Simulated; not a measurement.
# YPt₃: course of a relaxation

Level of theory: DFT PBEsol, scalar-relativistic, plane waves, PAW. Settings: 420 eV cutoff, 14×14×14 k-mesh, Gaussian smearing of 0.10 eV, no spin polarisation.

What was changed: uniaxial strain along a, with b, c and atoms relaxed: -3.0 %.

Spin–orbit coupling is left out, which can shift energies with elements as heavy as these.

Command:

```bash
dft run input.yaml --threads 1 --pin off --max-ram 2560MiB --backend cpu --events-out ev --progress --plain --runs-dir out
```

Input:

```yaml
crystal:
  lattice:
    - [3.9400168166, 0.0, 0.0]
    - [0.0, 4.0923370543, 0.0]
    - [0.0, 0.0, 4.0923370543]
  atoms:
    - { symbol: "Y", position: [0.0, 0.0, 0.0] }
    - { symbol: Pt, position: [0.0, 0.5, 0.5] }
    - { symbol: Pt, position: [0.5, 0.0, 0.5] }
    - { symbol: Pt, position: [0.5, 0.5, 0.0] }
basis:
  ecutwfc: 420
kpoints:
  mp_grid: { grid: [14, 14, 14] }
hamiltonian:
  xc: pbesol
scf:
  occupations: { method: gaussian, width: 0.1 }
output:
  forces: true
  stress: true
  eigenvalues: true
relax:
  adjacent_minimum: "off"
  f_tol: 0.008
  max_steps: 40
  cell: { stress_tol: 0.015, fix: [a, angles] }
```

F is the free energy. Steps run on the plane waves of an earlier cell, but the last one, and at times one on the way, on a freshly chosen basis, so a repeated geometry can differ a little in energy. The held parts of the cell keep their stress, so P needn't end at zero.

At step 2 the energy rises: a step can overshoot before the optimiser corrects it.

Steps:

| step | F − F(1) (eV) | largest force component (eV/Å) | V (Å³/atom) | P (GPa) |
| --- | --- | --- | --- | --- |
| 1 | 0.0000 | 0.000 | 16.496 | 3.41 |
| 2 | 0.0082 | 0.000 | 16.896 | -1.26 |
| 3 | -0.0028 | 0.000 | 16.637 | 1.68 |
| 4 | -0.0028 | 0.000 | 16.631 | 1.75 |
| 5 | -0.0029 | 0.000 | 16.631 | 1.75 |

Relaxed structure:

```xyz
4
Lattice="3.9400 0.0000 0.0000 0.0000 4.1091 0.0000 0.0000 0.0000 4.1091" Properties=species:S:1:pos:R:3 pbc="T T T"
Y     0.0000    0.0000    0.0000
Pt    0.0000    2.0545    2.0545
Pt    1.9700    0.0000    2.0545
Pt    1.9700    2.0545    0.0000
```

It takes space group P4/mmm (No. 123, tetragonal). The conventional cell has a = 4.109 Å, b = 4.109 Å, c = 3.940 Å, α = 90.00°, β = 90.00°, γ = 90.00°. Y (site symmetry 4/mmm) is surrounded by 12 Pt at 2.85 to 2.91 Å. Around Pt (site symmetry 4/mmm) lie 8 Pt at 2.85 Å and 4 Y at 2.91 Å. Around Pt (site symmetry mmm) lie 4 Y at 2.85 Å and 8 Pt at 2.85 to 2.91 Å.

The run converged. Time: 3.1 min on 1 thread of Arm Neoverse V2, with other jobs on the host, peak memory 0.74 GiB.